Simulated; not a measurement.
**Where the states of BaSn lie**

```
Ba Sn
1.0
     2.65500   -6.24250    0.00000
     2.65500    6.24250    0.00000
     0.00000    0.00000    4.65000
Ba Sn
2 2
Direct
  0.86800 0.13200 0.75000
  0.13200 0.86800 0.25000
  0.57500 0.42500 0.75000
  0.42500 0.57500 0.25000
```

The cell is COD entry 2311052, as deposited and not checked against the literature; nothing was relaxed.

Spin–orbit coupling is left out, though it moves levels of the heavy atoms by tenths of an eV or more.

Method: DFT, PBE, all-electron LAPW, scalar-relativistic.

The runs use a Γ-centred 8×8×8 k mesh, Fermi–Dirac smearing of 0.08 eV, basis error target 0.5 meV/atom, no spin polarisation.

States per eV and cell, averaged over 0.4 eV, from -8.6 to 2.8 eV, with energies (bin centres) from the Fermi level; empty bins are left out. 

| E (eV) | total |
| --- | --- |
| -8.5 | 0.51 |
| -8.1 | 1.94 |
| -7.7 | 1.22 |
| -7.3 | 0.90 |
| -6.9 | 0.81 |
| -6.5 | 0.77 |
| -6.1 | 0.84 |
| -5.7 | 1.28 |
| -5.3 | 1.66 |
| -4.9 | 0.09 |
| -2.9 | 0.48 |
| -2.5 | 2.36 |
| -2.1 | 3.16 |
| -1.7 | 3.20 |
| -1.3 | 4.36 |
| -0.9 | 3.88 |
| -0.5 | 1.84 |
| -0.1 | 0.85 |
| 0.3 | 3.64 |
| 0.7 | 3.16 |
| 1.1 | 2.89 |
| 1.5 | 2.59 |
| 1.9 | 3.11 |
| 2.3 | 5.12 |
| 2.7 | 4.64 |

The run behind this (4 atoms in its input) took 3.4 min on one thread (processor not recorded). The program was a development build.
